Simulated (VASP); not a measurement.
# GaSb in VASP: further runs

The runs below take GaSb through single point, with r2SCAN.

All numbers are computed with VASP 6.6.1; they aren't measurements. Logs are shortened: lines on timing, memory, paths and dates and some standing lists are left out, and cuts for length are marked.

**The experiment to reproduce.**

From a printed reference work, data compilation, for a bulk crystal of GaSb at 4.2 K: band gap 0.811 eV (direct).

The runs below are set against these values where they give the same quantity.

## (1) The cell of the first run

The structure is cubic, space group F-43m (No. 216). Conventional cell: a = 6.118 Å, b = 6.118 Å, c = 6.118 Å, α = 90.00°, β = 90.00°, γ = 90.00°. Within 3.5 Å of Ga (site symmetry -43m) lie 4 Sb at 2.65 Å. Sb (site symmetry -43m) has 4 Ga at 2.65 Å within 3.5 Å.

## (2) Single point, r2SCAN

Contents of POSCAR:

```
GaSb
1.0
    0.0000000000      3.0590000000      3.0590000000
    3.0590000000      0.0000000000      3.0590000000
    3.0590000000      3.0590000000      0.0000000000
Ga Sb
1 1
Direct
    0.0000000000      0.0000000000      0.0000000000
    0.2500000000      0.2500000000      0.2500000000
```

Contents of INCAR.step1:

```
PREC     = Accurate       # precision mode
ENCUT    = 520            # plane-wave cutoff, eV
ISMEAR   = 0              # smearing method
SIGMA    = 0.02           # smearing width, eV
LREAL    = False          # projectors in reciprocal space
LASPH    = True           # aspherical terms in the spheres
NELM     = 100            # most SCF steps
NBANDS   = 16             # bands
GGA      = PE             # functional
ALGO     = Normal         # electronic algorithm
EDIFF    = 1E-4           # SCF threshold, eV
LWAVE    = True           # write WAVECAR
LCHARG   = False          # write CHGCAR
```

Contents of INCAR.step2:

```
PREC     = Accurate       # precision mode
ENCUT    = 520            # plane-wave cutoff, eV
EDIFF    = 1E-7           # SCF threshold, eV
ISMEAR   = 0              # smearing method
SIGMA    = 0.02           # smearing width, eV
LREAL    = False          # projectors in reciprocal space
LASPH    = True           # aspherical terms in the spheres
NELM     = 100            # most SCF steps
ALGO     = Normal         # electronic algorithm
ISIF     = 2              # what is computed and relaxed
LWAVE    = False          # write WAVECAR
LCHARG   = False          # write CHGCAR
METAGGA  = R2SCAN         # meta-GGA
LMIXTAU  = True         
NBANDS   = 16             # bands
ISTART   = 1
```

Contents of KPOINTS:

```
regular mesh
0
Gamma
  6 6 6
```

Potentials or basis: VASP PAW PBE potentials, release 64 (Ga_d, Sb).

Launch:

```
cat potpaw_PBE.64/Ga_d/POTCAR potpaw_PBE.64/Sb/POTCAR > POTCAR
cp INCAR.step1 INCAR
mpirun -np 1 vasp_std > vasp.out
cp INCAR.step2 INCAR
mpirun -np 1 vasp_std > vasp.out
```

OUTCAR:

```text
PREC = Accurate
   ENCUT = 520
   EDIFF = 1E-7
   ISMEAR = 0
   LREAL = False
   LASPH = True
   NELM = 100
   ISIF = 2
   METAGGA = R2SCAN
   ISTART = 1

 ion  position               nearest neighbor table
   1  0.000  0.000  0.000-   2 2.65   2 2.65   2 2.65   2 2.65
   2  0.250  0.250  0.250-   1 2.65   1 2.65   1 2.65   1 2.65

  LATTYP: Found a face centered cubic cell.
 ALAT       =     6.1180000000

  Lattice vectors:

 A1 = (   0.0000000000,   3.0590000000,   3.0590000000)
 A2 = (   3.0590000000,   0.0000000000,   3.0590000000)
 A3 = (   3.0590000000,   3.0590000000,   0.0000000000)

Analysis of symmetry for initial positions (statically):
=====================================================================
 Subroutine PRICEL returns:
 Original cell was already a primitive cell.

 Routine SETGRP: Setting up the symmetry group for a
 face centered cubic supercell.

 Subroutine GETGRP returns: Found 24 space group operations
 (whereof 24 operations were pure point group operations)
 out of a pool of 48 trial point group operations.

The static configuration has the point symmetry T_d .

Analysis of symmetry for dynamics (positions and initial velocities):
=====================================================================
 Subroutine PRICEL returns:
 Original cell was already a primitive cell.

 Routine SETGRP: Setting up the symmetry group for a
 face centered cubic supercell.

 Subroutine GETGRP returns: Found 24 space group operations
 (whereof 24 operations were pure point group operations)
 out of a pool of 48 trial point group operations.

The dynamic configuration has the point symmetry T_d .

 Subroutine INISYM returns: Found 24 space group operations
 (whereof 24 operations are pure point group operations),
 and found     1 'primitive' translations

----------------------------------------------------------------------------------------

                                     Primitive cell

  volume of cell :      57.2491

  direct lattice vectors                    reciprocal lattice vectors
     0.000000000  3.059000000  3.059000000    -0.163452109  0.163452109  0.163452109
     3.059000000  0.000000000  3.059000000     0.163452109 -0.163452109  0.163452109
     3.059000000  3.059000000  0.000000000     0.163452109  0.163452109 -0.163452109

  length of vectors
     4.326079287  4.326079287  4.326079287     0.283107357  0.283107357  0.283107357

  position of ions in fractional coordinates (direct lattice)
     0.000000000  0.000000000  0.000000000
     0.250000000  0.250000000  0.250000000

  ion indices of the primitive-cell ions
   primitive index   ion index
                 1           1
                 2           2

----------------------------------------------------------------------------------------

 KPOINTS: regular mesh

Automatic generation of k-mesh.
 Grid dimensions read from file:
 generate k-points for:    6    6    6

 Generating k-lattice:

  Cartesian coordinates                     Fractional coordinates (reciprocal lattice)
    -0.027242018  0.027242018  0.027242018     0.166666667  0.000000000  0.000000000
     0.027242018 -0.027242018  0.027242018     0.000000000  0.166666667  0.000000000
     0.027242018  0.027242018 -0.027242018     0.000000000  0.000000000  0.166666667

  Length of vectors
     0.047184559  0.047184559  0.047184559

  Shift w.r.t. Gamma in fractional coordinates (k-lattice)
     0.000000000  0.000000000  0.000000000

 Subroutine IBZKPT returns following result:
 ===========================================

 Found     16 irreducible k-points:

 Following reciprocal coordinates:
            Coordinates               Weight
  0.000000  0.000000  0.000000      1.000000
  0.166667  0.000000  0.000000      8.000000
  0.333333  0.000000  0.000000      8.000000
  0.500000  0.000000  0.000000      4.000000
  0.166667  0.166667  0.000000      6.000000
  0.333333  0.166667  0.000000     24.000000
[... 8 lines left out ...]
 -0.333333  0.333333  0.166667     24.000000
 -0.333333  0.500000  0.166667     12.000000
   k-points           NKPTS =     16   k-points in BZ     NKDIM =     16   number of bands    NBANDS=     16
   number of dos      NEDOS =    301   number of ions     NIONS =      2
   total plane-waves  NPLWV =  32768
   dimension x,y,z NGX =    32 NGY =   32 NGZ =   32
   dimension x,y,z NGXF=    64 NGYF=   64 NGZF=   64
   ions per type =               1   1
   NGX,Y,Z   is equivalent  to a cutoff of  12.30, 12.30, 12.30 a.u.
   NGXF,Y,Z  is equivalent  to a cutoff of  24.59, 24.59, 24.59 a.u.
 SYSTEM =  unknown system
   PREC   = accura    normal or accurate (medium, high low for compatibility)
   ISTART =      1    job   : 0-new  1-cont  2-samecut
   ICHARG =      0    charge: 1-file 2-atom 10-const
   ISPIN  =      1    spin polarized calculation?
   LNONCOLLINEAR =      F non collinear calculations
   LSORBIT =      F    spin-orbit coupling
   LASPH  =      T    aspherical Exc in radial PAW
   ENCUT  =  520.0 eV  38.22 Ry    6.18 a.u.   8.04  8.04  8.04*2*pi/ulx,y,z
   NELM   =    100;   NELMIN=  2; NELMDL=  0     # of ELM steps
   EDIFF  = 0.1E-06   stopping-criterion for ELM
   LREAL  =      F    real-space projection
   EDIFFG = 0.1E-05   stopping-criterion for IOM
   NSW    =      0    number of steps for IOM
   IBRION =     -1    ionic relax: 0-MD 1-quasi-New 2-CG
   NFREE  =      0    steps in history (QN), initial steepest desc. (CG)
   ISIF   =      2    stress and relaxation
   ISYM   =      2    0-nonsym 1-usesym 2-fastsym
   POTIM  = 0.5000    time-step for ionic-motion
   TEBEG  =    0.0;   TEEND  =   0.0 temperature during run
   PSTRESS=    0.0 pullay stress
   NELECT =      18.0000    total number of electrons
   NUPDOWN=      -1.0000    fix difference up-down
   EMIN   =  10.00;   EMAX   =-10.00  energy-range for DOS
   EFERMI =   0.00;   METHOD = LEGACY
   ISMEAR =     0;   SIGMA  =   0.02  broadening in eV -4-tet -1-fermi 0-gaus
   EFERMI_NEDOS =   21; number of points for ismear=-14 and -15
   IALGO  =     38    algorithm
   IMIX   =      4    mixing-type and parameters
     AMIX     =   0.40;   BMIX     =  1.00
     AMIX_MAG =   1.60;   BMIX_MAG =  1.00
  volume/ion in A,a.u.               =      28.62       193.17
  Fermi-wavevector in a.u.,A,eV,Ry     =   1.113208  2.103657 16.860766  1.239231
  Thomas-Fermi vector in A             =   2.249790
   LORBIT       =      0    0 simple, 1 ext, 2 COOP (PROOUT), +10 PAW based schemes
   METAGGA = R2SCAN    functional components
   LHFCALC =     F    Hartree Fock is set to
   AEXX    =    0.0000 exact exchange contribution
   IVDW    =     0    specifies the selected vdW correction
   LEPSILON=     F    determine dielectric tensor
   LRPA    =     F    only Hartree local field effects (RPA)
 non-spin polarized calculation
 Gauss-broadening in eV      SIGMA  =   0.02
  energy-cutoff  :      520.00
  volume of cell :       57.25
 maximum number of plane-waves:      1572
   NGX = 17   NGY = 17   NGZ = 17

 number of electron      17.9999986 magnetization

 Free energy of the ion-electron system (eV)
  ---------------------------------------------------
  ext. energy  EPLUGINS =         0.00000000
  ---------------------------------------------------
  free energy    TOTEN  =       -37.57838119 eV

  energy without entropy =      -37.57838119  energy(sigma->0) =      -37.57838119

 E-fermi :   4.8167     XC(G=0):  -9.7181

 val. band max:        4.6912921731   @ k =   0.0000   0.0000   0.0000
 cond. band min:       5.1403906120   @ k =   0.0000   0.0000   0.0000
 fundamental gap:      0.4490984389
 Fermi energy:         4.8167458936

 k-point     1 :       0.0000    0.0000    0.0000
  band No.  band energies     occupation
      1     -10.8155      2.00000
      2     -10.8155      2.00000
      3     -10.8155      2.00000
      4     -10.7586      2.00000
      5     -10.7586      2.00000
      6      -7.2400      2.00000
[... 8 lines left out ...]
     15      13.7069      0.00000
     16      13.7069      0.00000

 k-point     2 :       0.1667    0.0000    0.0000
  band No.  band energies     occupation
      1     -10.8232      2.00000
      2     -10.8122      2.00000
      3     -10.8122      2.00000
      4     -10.7589      2.00000
      5     -10.7589      2.00000
      6      -6.9422      2.00000
[... 8 lines left out ...]
     15      12.7325      0.00000
     16      12.7325      0.00000

 k-point     3 :       0.3333    0.0000    0.0000
  band No.  band energies     occupation
      1     -10.8381      2.00000
      2     -10.8062      2.00000
      3     -10.8062      2.00000
      4     -10.7588      2.00000
      5     -10.7588      2.00000
      6      -6.1469      2.00000
[... 8 lines left out ...]
     15      13.2697      0.00000
     16      13.2697      0.00000

 k-point     4 :       0.5000    0.0000    0.0000
  band No.  band energies     occupation
      1     -10.8453      2.00000
      2     -10.8037      2.00000
      3     -10.8036      2.00000
      4     -10.7584      2.00000
      5     -10.7583      2.00000
      6      -5.5179      2.00000
[... 8 lines left out ...]
     15      15.1895      0.00000
     16      15.1895      0.00000

 k-point     5 :       0.1667    0.1667    0.0000
  band No.  band energies     occupation
      1     -10.8290      2.00000
      2     -10.8090      2.00000
      3     -10.8090      2.00000
      4     -10.7612      2.00000
      5     -10.7575      2.00000
      6      -6.8404      2.00000
[... 8 lines left out ...]
     15      12.8097      0.00000
     16      14.0841      0.00000

 k-point     6 :       0.3333    0.1667    0.0000
  band No.  band energies     occupation
      1     -10.8412      2.00000
      2     -10.8037      2.00000
      3     -10.8026      2.00000
      4     -10.7629      2.00000
      5     -10.7568      2.00000
      6      -6.1925      2.00000
[... 8 lines left out ...]
     15      13.9567      0.00000
     16      14.3643      0.00000
[... 115 lines left out ...]
 k-point    13 :       0.5000    0.5000    0.0000
  band No.  band energies     occupation
      1     -10.8639      2.00000
      2     -10.7887      2.00000
      3     -10.7886      2.00000
      4     -10.7715      2.00000
      5     -10.7540      2.00000
      6      -4.6277      2.00000
[... 8 lines left out ...]
     15      16.1822      0.00000
     16      16.5871      0.00000

 k-point    14 :       0.5000    0.3333    0.1667
  band No.  band energies     occupation
      1     -10.8505      2.00000
      2     -10.7995      2.00000
      3     -10.7965      2.00000
      4     -10.7644      2.00000
      5     -10.7570      2.00000
      6      -5.4635      2.00000
[... 8 lines left out ...]
     15      14.2685      0.00000
     16      16.3390      0.00000

 k-point    15 :      -0.3333    0.3333    0.1667
  band No.  band energies     occupation
      1     -10.8540      2.00000
      2     -10.7985      2.00000
      3     -10.7937      2.00000
      4     -10.7636      2.00000
      5     -10.7582      2.00000
      6      -4.8969      2.00000
[... 8 lines left out ...]
     15      15.7641      0.00000
     16      15.9813      0.00000

 k-point    16 :      -0.3333    0.5000    0.1667
  band No.  band energies     occupation
      1     -10.8589      2.00000
      2     -10.7947      2.00000
      3     -10.7900      2.00000
      4     -10.7671      2.00000
      5     -10.7566      2.00000
      6      -4.5923      2.00000
[... 8 lines left out ...]
     15      15.2747      0.00000
     16      16.6838      0.00000

------------------------ aborting loop because EDIFF is reached ----------------------------------------

  FORCE on cell =-STRESS in cart. coord.  units (eV):
  Direction    XX          YY          ZZ          XY          YZ          ZX
  --------------------------------------------------------------------------------------
  -------------------------------------------------------------------------------------
  Total        0.1651367      0.1651367      0.1651367      0.0000000      0.0000000      0.0000000
  in kB        4.6215309      4.6215309      4.6215309      0.0000000      0.0000000      0.0000000
  external PRESSURE =       4.6215309 kB  Pullay stress =       0.0000000 kB

 VOLUME and BASIS-vectors are now :
 -----------------------------------------------------------------------------
  energy-cutoff  :      520.00
  volume of cell :       57.25
      direct lattice vectors                 reciprocal lattice vectors
     0.000000000  3.059000000  3.059000000    -0.163452109  0.163452109  0.163452109
     3.059000000  0.000000000  3.059000000     0.163452109 -0.163452109  0.163452109
     3.059000000  3.059000000  0.000000000     0.163452109  0.163452109 -0.163452109

 POSITION                                       TOTAL-FORCE (eV/Angst)
 -----------------------------------------------------------------------------------
      0.00000      0.00000      0.00000        -0.000000     -0.000000     -0.000000
      1.52950      1.52950      1.52950         0.000000      0.000000      0.000000
 -----------------------------------------------------------------------------------
    total drift:                               -0.000002     -0.000002     -0.000002

  FREE ENERGIE OF THE ION-ELECTRON SYSTEM (eV)
  ---------------------------------------------------
  free  energy   TOTEN  =       -37.5783811923 eV

  energy  without entropy=      -37.5783811923  energy(sigma->0) =      -37.57838119
```

Wall time 90 s (1 thread of AMD EPYC 7R43 (Zen 3), shared host); peak memory 0.15 GiB.

What came out:

| Property | Result |
| --- | --- |
| Free energy | -37.5784 eV |
| Pressure | 0.5 GPa |
| Band gap on the k mesh | 0.45 eV, direct |

Levels at points of the mesh, in eV from the valence-band top:
```csv
k point,band 6,band 7,band 8,band 9,band 10,band 11,band 12,band 13
"(0.00, 0.00, 0.00)",-11.93,0.00,0.00,0.00,0.45,2.98,2.98,2.98
"(0.50, 0.00, 0.00)",-10.21,-6.58,-1.21,-1.21,0.68,4.01,4.01,6.92
"(0.50, 0.50, 0.00)",-9.32,-7.05,-2.70,-2.70,1.12,1.48,9.26,9.26
```

Caveat: the PAW data sets were made with another functional, which shifts forces and pressure a little; spin-orbit coupling is left out, which moves the levels of the heavy elements.

## (3) Single point, r2SCAN

Contents of POSCAR:

```
GaSb
1.0
   -0.0305900000      3.0437050000      3.0437050000
    3.0437050000     -0.0305900000      3.0437050000
    3.0437050000      3.0437050000     -0.0305900000
Ga Sb
1 1
Direct
    0.0000000000      0.0000000000      0.0000000000
    0.2500000000      0.2500000000      0.2500000000
```

Contents of INCAR.step1:

```
ALGO = Normal ; EDIFF = 1E-4
ENCUT = 520 ; GGA = PE
ISMEAR = 0 ; LASPH = T
LCHARG = F ; LREAL = F
LWAVE = T ; NBANDS = 16
NELM = 80 ; PREC = Accurate
SIGMA = 0.02
```

Contents of INCAR.step2:

```
ALGO = Normal ; EDIFF = 1E-6
ENCUT = 520 ; ISIF = 2
ISMEAR = 0 ; ISTART = 1
LASPH = T ; LCHARG = F
LMIXTAU = T ; LREAL = F
LWAVE = F ; METAGGA = R2SCAN
NBANDS = 16 ; NELM = 80
PREC = Accurate ; SIGMA = 0.02
```

Contents of KPOINTS:

```
k-points
0
Gamma
  6 6 6
```

Potentials or basis: VASP PAW PBE potentials, release 64 (Ga_d, Sb).

Launch:

```
cat potpaw_PBE.64/Ga_d/POTCAR potpaw_PBE.64/Sb/POTCAR > POTCAR
cp INCAR.step1 INCAR
mpirun -np 1 vasp_std > vasp.out
cp INCAR.step2 INCAR
mpirun -np 1 vasp_std > vasp.out
```

It took 1.8 min on 1 thread of AMD EPYC 7R43 (Zen 3), shared host; peak memory 0.17 GiB.

It converged, with:

| Property | Result |
| --- | --- |
| Free energy | -37.5751 eV |
| Pressure | 0.5 GPa |
| Largest force | 0.127 eV/Å |
| Band gap on the k mesh | 0.43 eV, direct |

Forces in eV/Å, atoms in the order of the input:
```
Ga  -0.073 -0.073 -0.073
Sb   0.073  0.073  0.073
```

Stress tensor (GPa, compression positive):
```
0.48 0.61 0.61
0.61 0.48 0.61
0.61 0.61 0.48
```

Levels at points of the mesh, in eV from the valence-band top:
```tsv
k point	band 7	band 8	band 9	band 10	band 11	band 12
(0.00, 0.00, 0.00)	-0.03	-0.03	0.00	0.43	2.90	2.90
(0.50, 0.00, 0.00)	-6.59	-1.21	-1.20	0.70	3.94	4.08
(0.50, 0.50, 0.00)	-7.07	-2.76	-2.67	1.09	1.47	9.21
(0.50, 0.50, 0.50)	-6.64	-1.30	-1.30	0.55	3.95	3.95
```

Caveat: the PAW data sets were made with another functional, which shifts forces and pressure a little; spin-orbit coupling is left out, which moves the levels of the heavy elements. r2SCAN opens gaps a little over a GGA but as a rule still falls short of measured ones.

## (4) Comparison with measurements

Step 2. A measured gap of GaSb is 0.811 eV (direct; 4.2 K; a printed reference work, data compilation); the calculated 0.45 eV misses it by -0.36 eV. Spin-orbit coupling on Ga, Sb is left out. The value is that of r2SCAN on a finite k mesh, which can miss the band edges, without temperature or zero-point motion.
